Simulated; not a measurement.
# AlH3 with Sn replacing Al: ¹¹⁹Sn Mössbauer parameters

Cell: a supercell of AlH3 (space group R-3c) built from a COD entry, with the ions relaxed around the defect (PBE).

```cif
data_Al7SnH24
_symmetry_space_group_name_H-M 'R-3:H'
_symmetry_Int_Tables_number 148
_cell_length_a 8.8618
_cell_length_b 8.8618
_cell_length_c 11.7744
_cell_angle_alpha 90.000
_cell_angle_beta 90.000
_cell_angle_gamma 120.000
loop_
_atom_site_label
_atom_site_type_symbol
_atom_site_symmetry_multiplicity
_atom_site_Wyckoff_symbol
_atom_site_fract_x
_atom_site_fract_y
_atom_site_fract_z
Sn Sn 3 a 0.0000 0.0000 0.0000
Al2 Al 9 e 0.1667 0.8333 0.3333
Al5 Al 3 b 0.0000 0.0000 0.5000
Al6 Al 9 d 0.8333 0.1667 0.1667
H9 H 18 f 0.9810 0.1498 0.5828
H10 H 18 f 0.5062 0.6709 0.5782
H11 H 18 f 0.9912 0.6498 0.5877
H12 H 18 f 0.8193 0.8204 0.2473
```

One atom of each set is listed; the run and its k-mesh use a cell of 32 atoms with edges of 6.45, 6.45, 6.45 Å.

The numbers come from a DFT calculation (PBE, plane waves and PAW, scalar-relativistic, 420 eV cutoff, Γ-centred 3×3×3 k-points, Fermi–Dirac smearing 0.01 eV, cell charge +1).

Isomer shifts (against SnO₂) follow from the electron density at the nucleus, δ = α(ρ − ρ₀), with α = 0.099 mm s⁻¹ a₀³ and ρ₀ = 183191.44 a₀⁻³ from a line fitted to 8 measured compounds at this level of theory (rms miss 0.12 mm/s). ΔE_Q = ½eQV_zz(1 + η²/3)^½ with Q = -0.132 b for the 23.9 keV state.

**Question.** Where do the absorption lines lie?

**Answer.** Sn (1 atom a cell): δ = 0.87, |ΔE_Q| = 0.01 mm/s, a single line at 0.87 mm/s.

The defect repeats with the cell of 32 atoms, so it feels its images: sites between two images don't show the values beside a lone defect, and zeros or small values of η there can come from the images' arrangement. The relaxation keeps the site symmetry -3 of the start, so the impurity can't leave its site; a start off the site could end lower. A uniform background compensates the cell's charge. Without spin–orbit coupling (the program notes it for Sn) the gradients can shift by some per cent, and by up to a factor of two, as the program warns.

Run time: the run behind this (32 atoms in its input) needed 35 s of wall time on one thread of Arm Neoverse V1. Command: `dft run input.yaml --threads 1 --pin off --max-ram 2560MiB --backend cpu --events-out ev --progress --plain --runs-dir out`. The host was shared with other jobs. The program was a development build.
